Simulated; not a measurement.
Compressing MgO: a fit and a missing row

MgO, Fm-3m, a = 4.204 Å. The program: r2SCAN, PAW, 500 eV, Γ-centred 10×10×10 mesh on 2 atoms, Gaussian smearing 0.02 eV; no spin polarisation. Symmetry fixes shape and atoms, so the cell is only scaled; pressure is positive in compression.

```tsv
V (Å³/atom)	P (GPa)
8.732	?
9.011	5.42
9.290	0.01
9.568	-4.63
9.847	-8.62
```

Take V0 = 9.290 Å³/atom, count pressures from its P0 = 0.01 GPa, fit the third-order Birch–Murnaghan form to the other rows, and predict the missing pressure.

With the Eulerian strain f = ½[(V0/V)^(2/3) − 1] and y = (P − P0)/[3f(1 + 2f)^(5/2)], the form is the line y = B0 + 1.5 B0 (B0′ − 4) f. Rows (f, y): 0.01027, 166.9; -0.00973, 167.0; -0.01904, 166.5. Means f = -0.006167, y = 166.80; Σ(Δf)² = 0.0004486, ΣΔfΔy = 0.004793; the slope is their ratio. y = 166.9 + 10.68 f GPa, so B0 = 166.9 GPa and B0′ = 4 + 2 × (10.68)/(3 × 166.9) = 4.04. At V = 8.732, f = 0.02108, y = 167.13 and P = 11.73 GPa. The run gave 11.72 GPa, so the fit is 0.01 GPa too high, within twice the rms miss on the fitted rows (0.007 GPa). The form still works here, 33 % of the fitted range beyond its end.

Wall time of the runs with 2 atoms in the input, where recorded: r2SCAN single point (4 runs), 2.1 to 2.2 s each; r2SCAN cell relaxation, 8.3 s. They ran on one thread of Arm Neoverse V1. This isn't a like-for-like benchmark. The hosts were shared with other jobs. The program was a development build.
